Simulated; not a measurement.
# Cs2ThCl6

The computed numbers are results of r²SCAN, scalar-relativistic (no spin polarisation) in a plane-wave PAW code at 500 eV, Γ-centred 4×4×4 mesh, 0.05 eV Gaussian smearing; PAW files: the program's generated set soft_2.

```
CELL_PARAMETERS angstrom
7.64491 0.00000 0.00000
-3.82245 6.62068 0.00000
0.00000 0.00000 6.09693
ATOMIC_POSITIONS crystal
Cs 0.33333 0.66667 0.73282
Cs 0.66667 0.33333 0.26718
Th 0.00000 0.00000 0.00000
Cl 0.16986 0.83014 0.24153
Cl 0.16986 0.33973 0.24153
Cl 0.66027 0.83014 0.24153
Cl 0.83014 0.16986 0.75847
Cl 0.33973 0.16986 0.75847
Cl 0.83014 0.66027 0.75847
```

The chain of runs began from a cell as deposited in COD, expanded in volume.

The cell has space group P-3m1 (read at 0.01 Å). In it the stress is 0.02, 0.02, -0.01, 0.00, 0.00, 0.00 GPa and the largest force component 0.003 eV/Å. Each change below starts from this cell, without further relaxation. Stress is in GPa, positive in compression, in the order xx, yy, zz, yz, xz, xy; energies are counted from the cell above.

Question: One atom was moved along a Cartesian axis, and these forces appeared. Which atom, and about how far?
| atom | Fx (eV/Å) | Fy | Fz |
| --- | --- | --- | --- |
| Cs1 | 0.003 | 0.001 | -0.001 |
| Cs2 | -0.002 | -0.002 | -0.001 |
| Th3 | 0.151 | 0.068 | -0.109 |
| Cl4 | -0.017 | 0.001 | -0.005 |
| Cl5 | 0.003 | -0.012 | -0.012 |
| Cl6 | 0.025 | 0.014 | -0.017 |
| Cl7 | 0.040 | -0.006 | 0.008 |
| Cl8 | -0.206 | -0.090 | 0.127 |
| Cl9 | 0.004 | 0.026 | 0.010 |

Answer: Atom 8 (Cl) is moved by 0.05 Å along x; the energy changes by 5.2 meV per cell.

Question: What stress follows from an engineering strain of -1 % in zz, atoms carried along?

Answer: 0.31, 0.31, 0.42, 0.00, 0.00, 0.00 GPa; the energy changes by 4.0 meV per cell. The gap on the mesh goes from 5.21 eV to 5.25 eV.
| atom | Fx (eV/Å) | Fy | Fz |
| --- | --- | --- | --- |
| Cs1 | 0.000 | 0.000 | 0.005 |
| Cs2 | 0.000 | 0.000 | -0.005 |
| Th3 | 0.000 | 0.000 | 0.000 |
| Cl4 | 0.059 | -0.034 | 0.056 |
| Cl5 | 0.000 | 0.068 | 0.056 |
| Cl6 | -0.059 | -0.034 | 0.056 |
| Cl7 | -0.059 | 0.034 | -0.056 |
| Cl8 | 0.059 | 0.034 | -0.056 |
| Cl9 | 0.000 | -0.068 | -0.056 |
The change of the stress over the strain gives a clamped-atom stiffness of about 43 GPa for this component, a secant value that lies under the elastic constant in tension and over it in compression, by several per cent for each per cent of strain.
In a harmonic crystal the energy would rise by V(½Cε² − σ₀ε), with σ₀ the stress of the unstrained cell, = 4.0 meV, which matches.

Question: All atoms and the cell are disturbed at random:
```
CELL_PARAMETERS angstrom
7.51260 -0.00995 0.01574
-3.76492 6.62869 -0.09370
0.01255 -0.07905 6.07772
ATOMIC_POSITIONS crystal
Cs 0.33404 0.66645 0.73478
Cs 0.66710 0.33345 0.25818
Th 0.99982 0.00567 0.00256
Cl 0.16550 0.83143 0.23979
Cl 0.16834 0.33723 0.23892
Cl 0.66549 0.82763 0.24787
Cl 0.82531 0.17062 0.76192
Cl 0.34519 0.17408 0.75948
Cl 0.82921 0.65344 0.75650
```
Give the energy change, the stress and the forces.

Answer: 78.2 meV per cell; stress 0.87, 0.70, 0.58, 0.51, 0.06, 0.00 GPa. The gap on the mesh goes from 5.21 eV to 5.26 eV.
| atom | Fx (eV/Å) | Fy | Fz |
| --- | --- | --- | --- |
| Cs1 | -0.020 | 0.008 | -0.017 |
| Cs2 | -0.021 | 0.050 | 0.065 |
| Th3 | 0.266 | -0.813 | -0.760 |
| Cl4 | 0.199 | -0.022 | 0.086 |
| Cl5 | -0.012 | 0.686 | 0.497 |
| Cl6 | -0.254 | -0.045 | 0.085 |
| Cl7 | -0.033 | -0.015 | -0.058 |
| Cl8 | -0.097 | -0.075 | 0.028 |
| Cl9 | -0.028 | 0.225 | 0.074 |

Semilocal functionals underestimate band gaps, commonly by a third or more. Spin–orbit coupling, which matters for such heavy elements, is left out.

Cost: 4 timed runs behind this (r2SCAN single point; inputs of 9 atoms) took 4 to 20 s of wall time each, on 8 threads (processor not recorded). The program was a development build.
